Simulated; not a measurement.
# Point defect: B interstitial in HfO2

Level of theory: DFT PBEsol, scalar-relativistic, plane waves, PAW. (420 eV cutoff, 2×2×2 k-mesh, Gaussian smearing of 0.01 eV, collinear spin in charge 0, +2 alone)

Host crystal, relaxed:

```xyz
6
Lattice="4.8301 0.0000 0.0000 0.0000 4.8301 0.0000 0.0000 0.0000 3.2097" Properties=species:S:1:pos:R:3 pbc="T T T"
Hf    0.0000    0.0000    0.0000
Hf    2.4151    2.4151    1.6049
O     0.9417    3.8884    1.6049
O     1.4733    1.4733    0.0000
O     3.3568    3.3568    0.0000
O     3.8884    0.9417    1.6049
```

Supercell of 24 atoms, rows in host cell vectors: -1 1 0; -1 -1 0; 1 0 2. Atoms relax at the host's cell from a start displaced at random by 0.06 Å near the defect, so other minima may exist. The cell is small, so energies carry finite-size errors of tenths of an eV. The host's Kohn–Sham gap is 3.89 eV.

Spin-orbit coupling is left out, which matters for the bands and energies of heavy elements.

Defect: B interstitial, charge +2.

Command:

```bash
dft run input.yaml --threads 4 --pin off --max-ram 10240MiB --backend cpu --events-out ev --progress --plain --runs-dir out
```

The input:

```yaml
crystal:
  lattice:
    - [-4.8301248097, 4.8301248097, 0.0]
    - [-4.8301248097, -4.8301248097, 0.0]
    - [4.8301248097, 0.0, 6.4194328281]
  atoms:
    - { symbol: Hf, position: [-0.0726595854, 0.9831479171, -0.0132169387] }
    - { symbol: Hf, position: [0.2585673604, 0.2362307191, 0.5112407736] }
    - { symbol: Hf, position: [0.5093379587, 0.5474950629, -0.0033751401] }
    - { symbol: Hf, position: [0.7475852479, 0.7469239352, 0.503921683] }
    - { symbol: Hf, position: [0.6309821231, 0.1226731125, 0.2423781629] }
    - { symbol: Hf, position: [0.8788064895, 0.3531826996, 0.7420575666] }
    - { symbol: Hf, position: [0.1113272451, 0.5910269734, 0.2658161909] }
    - { symbol: Hf, position: [0.3576206493, 0.8877572827, 0.7611682724] }
    - { symbol: O, position: [0.9487834997, 0.1815416323, 0.2732746454] }
    - { symbol: O, position: [0.1879384158, 0.3823583427, 0.7540532076] }
    - { symbol: O, position: [0.4091943856, 0.6815012303, 0.2579345121], spin: 0.2 }
    - { symbol: O, position: [0.6479907784, 0.9051477378, 0.720319883] }
    - { symbol: O, position: [0.4811185604, 0.2025566865, 0.0073826427] }
    - { symbol: O, position: [0.7269674288, 0.4394371836, 0.4974392767] }
    - { symbol: O, position: [0.0629781458, 0.7081891583, 0.0298390143], spin: 0.2 }
    - { symbol: O, position: [0.2165094748, 0.932081048, 0.5025562541] }
    - { symbol: O, position: [0.6424081669, 0.8250915261, -0.0081937621], spin: 0.2 }
    - { symbol: O, position: [0.7733114205, 0.0520288619, 0.4954630619] }
    - { symbol: O, position: [-0.0003626008, 0.2943380195, 0.0006432837] }
    - { symbol: O, position: [0.2748849073, 0.5542814838, 0.5189938267] }
    - { symbol: O, position: [0.3215198759, 0.0490742913, 0.2468032877], spin: 0.2 }
    - { symbol: O, position: [0.579623759, 0.3714047287, 0.7529438956] }
    - { symbol: O, position: [0.8098238917, 0.6132938776, 0.2495857665] }
    - { symbol: O, position: [0.0491539129, 0.8657453697, 0.7588226584] }
    - { symbol: B, position: [0.2945507115, 0.809094432, 0.1322648677], spin: 0.2 }
  host:
    lattice:
      - [4.8301248097, 0.0, 0.0]
      - [0.0, 4.8301248097, 0.0]
      - [0.0, 0.0, 3.209716414]
    atoms:
      - { symbol: Hf, position: [0.0, 0.0, 0.0] }
      - { symbol: Hf, position: [0.5, 0.5, 0.5] }
      - { symbol: O, position: [0.1949699023, 0.8050300977, 0.5] }
      - { symbol: O, position: [0.3050300977, 0.3050300977, 0.0] }
      - { symbol: O, position: [0.6949699023, 0.6949699023, 0.0] }
      - { symbol: O, position: [0.8050300977, 0.1949699023, 0.5] }
total_charge: 2
basis:
  ecutwfc: 420
  xc_grid: 2
kpoints:
  mp_grid: { grid: [2, 2, 2], shift: [0.0, 0.0, 0.0] }
hamiltonian:
  xc: pbesol
scf:
  occupations: { method: gaussian, width: 0.01 }
output:
  forces: true
  stress: false
  eigenvalues: true
  populations: true
  charged_corrections:
    defect_position: [0.3125, 0.8125, 0.125]
    epsilon: [[27.3137, 0.0, 0.0], [0.0, 27.3137, 0.0], [0.0, 0.0, 31.2391]]
  write_density: true
  write_potential: true
  elf: true
  volumetric_format: npy
magnetization:
  spin_polarized: true
relax:
  adjacent_minimum: "off"
  f_tol: 0.025
  max_steps: 45
```

From the output:

```
Warning: RAYON_NUM_THREADS=4 ignored (pool sized by the plan → 4); use --threads N
Crystal: 25 atoms, lattice volume = 299.532 Å³
Basis set: ecut = 420 eV, 5841 PW (Γ), exchange–correlation on 96×96×108 points (8 copies of the dense FFT grid, shifted against one another)
Bands: 184, of which v1, the nominal top of the filled ones, is band 153 counted from 1 (152 counted from 0)
Symmetry: 1 space group operations
Space group: P1 (ITA 1), of the structure as read, at distance tolerance 6.7e-5 Å
k-points: 8
relax step   1: F+E_penalty+E_count = -133980.58931353 eV  Δ(F+E_penalty+E_count) = +0.000e0 eV  max|allowed force component| = 2.324e0 eV/Å  Δτ_max = 0.0000 Å
relax step   2: F+E_penalty+E_count = -133981.15967715 eV  Δ(F+E_penalty+E_count) = -5.704e-1 eV  max|allowed force component| = 1.267e0 eV/Å  Δτ_max = 0.1949 Å
relax step   3: F+E_penalty+E_count = -133981.34668336 eV  Δ(F+E_penalty+E_count) = -1.870e-1 eV  max|allowed force component| = 8.607e-1 eV/Å  Δτ_max = 0.0473 Å
relax step   4: F+E_penalty+E_count = -133981.42621470 eV  Δ(F+E_penalty+E_count) = -7.953e-2 eV  max|allowed force component| = 6.264e-1 eV/Å  Δτ_max = 0.2000 Å
relax step   5: F+E_penalty+E_count = -133981.48429148 eV  Δ(F+E_penalty+E_count) = -5.808e-2 eV  max|allowed force component| = 9.554e-1 eV/Å  Δτ_max = 0.2000 Å
relax step   6: F+E_penalty+E_count = -133981.58907362 eV  Δ(F+E_penalty+E_count) = -1.048e-1 eV  max|allowed force component| = 5.011e-1 eV/Å  Δτ_max = 0.1715 Å
relax step   7: F+E_penalty+E_count = -133981.61047778 eV  Δ(F+E_penalty+E_count) = -2.140e-2 eV  max|allowed force component| = 1.757e-1 eV/Å  Δτ_max = 0.0445 Å
relax step   8: F+E_penalty+E_count = -133981.61672197 eV  Δ(F+E_penalty+E_count) = -6.244e-3 eV  max|allowed force component| = 7.331e-2 eV/Å  Δτ_max = 0.0239 Å
relax step   9: F+E_penalty+E_count = -133981.61790421 eV  Δ(F+E_penalty+E_count) = -1.182e-3 eV  max|allowed force component| = 3.347e-2 eV/Å  Δτ_max = 0.0137 Å
relax step  10: F+E_penalty+E_count = -133981.61818473 eV  Δ(F+E_penalty+E_count) = -2.805e-4 eV  max|allowed force component| = 1.570e-2 eV/Å  Δτ_max = 0.0036 Å
SCF converged after 6 iterations
Free energy (F): -133981.618185 eV
E sigma→0 (E₀):  -133981.618185 eV
Fermi energy:    16.361930 eV
```

The relaxation gained 1.03 eV in 10 steps. It took 5.1 min on 4 threads of Intel(R) Xeon(R) Platinum 8259CL CPU @ 2.50GHz (Skylake/Cascade Lake) (shared host), peak memory 1.8 GiB.